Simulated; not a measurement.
# GdSi31: the cost of one run

Method: DFT PBE, scalar-relativistic, plane waves, PAW.

3 further runs of the same task are left out: 3 set aside as unsound or not needed.

### 1 The structure to begin with

The cell holds 32 atoms (GdSi31): a = 9.474 Å, b = 9.474 Å, c = 9.474 Å, α = 109.47°, β = 109.47°, γ = 109.47°.

The coordinates of this cell stand in the input of its own run.

The host was relaxed before at PBE: a = 5.470 Å, b = 5.470 Å, c = 5.470 Å, α = 90.00°, β = 90.00°, γ = 90.00° (conventional cell), 20.459 Å³/atom.

Places, in fractions of the supercell: Gd in place of Si at (0.250, 0.000, 0.500). The start keeps the symmetry of the ideal site.

Earlier runs gave the host's free energy in this supercell, -20345.853 eV, its gap, 0.61 eV, and ε0 = 12.98.

### 2 Charge 0, atoms relaxed

Input file input.yaml:

```yaml
crystal:
  lattice:
    - [5.4700936576, -5.4700936576, 5.4700936576]
    - [-5.4700936576, 5.4700936576, 5.4700936576]
    - [-5.4700936576, -5.4700936576, -5.4700936576]
  atoms:
    - { symbol: Gd, position: [0.25, 0.0, 0.5], spin: 7.0 }
    - { symbol: Si, position: [0.5, 0.0, 0.25] }
    - { symbol: Si, position: [0.75, 0.0, 0.0] }
    - { symbol: Si, position: [0.0, 0.25, 0.5] }
    - { symbol: Si, position: [0.25, 0.25, 0.25] }
    - { symbol: Si, position: [0.0, 0.0, 0.75] }
    - { symbol: Si, position: [0.75, 0.5, 0.5] }
    - { symbol: Si, position: [0.5, 0.25, 0.0] }
    - { symbol: Si, position: [0.75, 0.25, 0.75] }
    - { symbol: Si, position: [0.0, 0.5, 0.25] }
    - { symbol: Si, position: [0.5, 0.75, 0.5] }
    - { symbol: Si, position: [0.25, 0.5, 0.0] }
    - { symbol: Si, position: [0.75, 0.75, 0.25] }
    - { symbol: Si, position: [0.5, 0.5, 0.75] }
    - { symbol: Si, position: [0.0, 0.75, 0.0] }
    - { symbol: Si, position: [0.25, 0.75, 0.75] }
    - { symbol: Si, position: [0.25, 0.75, 0.0] }
    - { symbol: Si, position: [0.5, 0.75, 0.75] }
    - { symbol: Si, position: [0.75, 0.75, 0.5] }
    - { symbol: Si, position: [0.0, 0.0, 1.0] }
    - { symbol: Si, position: [0.25, 0.0, 0.75] }
    - { symbol: Si, position: [0.0, 0.75, 0.25] }
    - { symbol: Si, position: [0.75, 0.25, 0.0] }
    - { symbol: Si, position: [0.5, 0.0, 0.5] }
    - { symbol: Si, position: [0.75, 0.0, 0.25] }
    - { symbol: Si, position: [0.0, 0.25, 0.75] }
    - { symbol: Si, position: [0.5, 0.5, 0.0] }
    - { symbol: Si, position: [0.25, 0.25, 0.5] }
    - { symbol: Si, position: [0.75, 0.5, 0.75] }
    - { symbol: Si, position: [0.5, 0.25, 0.25] }
    - { symbol: Si, position: [0.0, 0.5, 0.5] }
    - { symbol: Si, position: [0.25, 0.5, 0.25] }
  host:
    lattice:
      - [0.0, 2.7350468288, 2.7350468288]
      - [2.7350468288, 0.0, 2.7350468288]
      - [2.7350468288, 2.7350468288, 0.0]
    atoms:
      - { symbol: Si, position: [0.25, 0.25, 0.25] }
      - { symbol: Si, position: [0.0, 0.0, 0.0] }
basis:
  ecutwfc: 420
  xc_grid: 2
kpoints:
  mp_grid: { grid: [2, 2, 2], shift: [0.5, 0.5, 0.5] }
hamiltonian:
  xc: pbe
scf:
  occupations: { method: gaussian, width: 0.02 }
  lower_state_search: "off"
output:
  forces: true
  stress: false
  eigenvalues: true
  populations: true
  hubbard: { sites: [{ species: Gd, l: f }] }
  charged_corrections:
    defect_position: [0.25, 0.0, 0.5]
    epsilon: [[12.9837, 0.0, 0.0], [0.0, 12.9837, 0.0], [0.0, 0.0, 12.9837]]
  write_density: true
  write_potential: true
  elf: true
  volumetric_format: npy
magnetization:
  spin_polarized: true
relax:
  adjacent_minimum: "off"
  f_tol: 0.03
  max_steps: 40
```

The run is started by

```console
dft run input.yaml --threads 8 --pin off --max-ram 16384MiB --backend cpu --events-out ev --progress --plain --runs-dir out
```

What time and memory should one allow on 8 threads of Arm Neoverse V2, shared host?

About 39 s, with a peak of 1.7 GiB.
